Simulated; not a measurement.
# Energy landscape near a AgBr structure

The calculation used DFT PBEsol, scalar-relativistic, plane waves, PAW.

Settings: cutoff 420 eV, Γ-centred mesh 10×10×6 on the computed 4-atom cell, Gaussian smearing of 0.05 eV; no spin polarisation.

Reference cell:

```
CELL_PARAMETERS angstrom
4.11216 0.00000 0.00000
0.00000 4.15471 0.00000
-0.11716 0.00000 5.84462
ATOMIC_POSITIONS crystal
Ag 0.79148 0.75000 0.76012
Ag 0.20852 0.25000 0.23988
Br 0.27687 0.25000 0.74460
Br 0.72313 0.75000 0.25540
```

Each variant moves atoms of this cell by the vectors given, if any (Å), and then applies a symmetric strain (tensor components, Cartesian axes). The reference cell isn't relaxed at this level. Energies are per atom at zero smearing, counted from the lowest variant. Pressure is positive in compression.

1. strain (xx yy zz yz xz xy, %) -3.32 2.84 -3.01 0.00 3.23 0.00; moves: Ag1 (-0.073, 0.000, -0.014); Ag2 (0.073, 0.000, 0.014); Br3 (0.036, 0.000, 0.195); Br4 (-0.036, 0.000, -0.195)
2. no strain; moves: Br4 (0.220, 0.298, -0.060)
3. no strain; moves: Br4 (0.025, -0.037, 0.004)
4. strain (xx yy zz yz xz xy, %) -2.41 0.92 1.25 0.00 6.00 0.00; moves: Ag1 (0.266, 0.000, -0.181); Ag2 (-0.266, 0.000, 0.181); Br3 (0.143, 0.000, 0.033); Br4 (-0.143, 0.000, -0.033)
5. strain (xx yy zz yz xz xy, %) 7.26 -1.44 -2.04 0.00 -4.36 0.00; moves: Ag1 (-0.192, 0.000, -0.016); Ag2 (0.192, 0.000, 0.016); Br3 (0.001, 0.000, -0.089); Br4 (-0.001, 0.000, 0.089)

Problem. Order the variants by energy, lowest first.

Solution. 3 (0.0 meV/atom), 4 (17.9 meV/atom), 1 (23.2 meV/atom), 2 (26.3 meV/atom), 5 (41.1 meV/atom).

Problem. Order them by pressure, highest first.

Solution. 1 (-1.20 GPa), 2 (-2.24 GPa), 4 (-3.67 GPa), 3 (-3.70 GPa), 5 (-4.17 GPa).

This form isn't the usual stable structure of the compound.

Run times: 5 timed runs behind this (PBEsol single point; inputs of 4 atoms) needed 13 to 40 s of wall time each (median 14 s), on one thread (processor not recorded). Launch command: `dft run input.yaml --threads 1 --pin off --max-ram 1331MiB --backend cpu --events-out ev --progress --plain --runs-dir out`. The program was a development build.
